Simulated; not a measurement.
## Relaxed lattice of ScAl$_{2}$ against the functional

Method: plane-wave DFT with PAW (420 eV, 500 eV for r²SCAN). Each run relaxes cell and atoms to zero pressure from this start:

```cif
data_structure
_symmetry_space_group_name_H-M 'P 1'
_symmetry_Int_Tables_number 1
_cell_length_a 5.3424
_cell_length_b 5.3424
_cell_length_c 5.3424
_cell_angle_alpha 60.000
_cell_angle_beta 60.000
_cell_angle_gamma 60.000
_cell_volume 107.82
loop_
_atom_site_label
_atom_site_type_symbol
_atom_site_fract_x
_atom_site_fract_y
_atom_site_fract_z
_atom_site_occupancy
Sc1 Sc 0.50000 0.50000 0.50000 1
Sc2 Sc 0.75000 0.75000 0.75000 1
Al1 Al 0.12500 0.12500 0.12500 1
Al2 Al 0.62500 0.12500 0.12500 1
Al3 Al 0.12500 0.62500 0.12500 1
Al4 Al 0.12500 0.12500 0.62500 1
```

| Quantity | Value |
| --- | --- |
| Γ-centred k-mesh | 8×8×8 |
| occupation rule | Gaussian smearing, 0.1 eV |
| spin treatment | unpolarised |

Lengths are those of the conventional cell, space group Fd-3m.

**Question.** Order by relaxed volume, smallest first.
A. PBE
B. r2SCAN
C. LDA
D. PBEsol

**Answer.** C (17.24 Å³/atom), D (17.77 Å³/atom), B (17.97 Å³/atom), A (18.19 Å³/atom).

```tsv
functional	a (Å)	volume (Å³/atom)	gap on mesh (eV)
LDA	7.452	17.24	metal
PBEsol	7.527	17.77	metal
PBE	7.587	18.19	metal
r2SCAN	7.555	17.97	metal
```

Cost: 4 runs of about 3.5 core-minutes in all, on AMD EPYC (Zen 3) (shared hosts).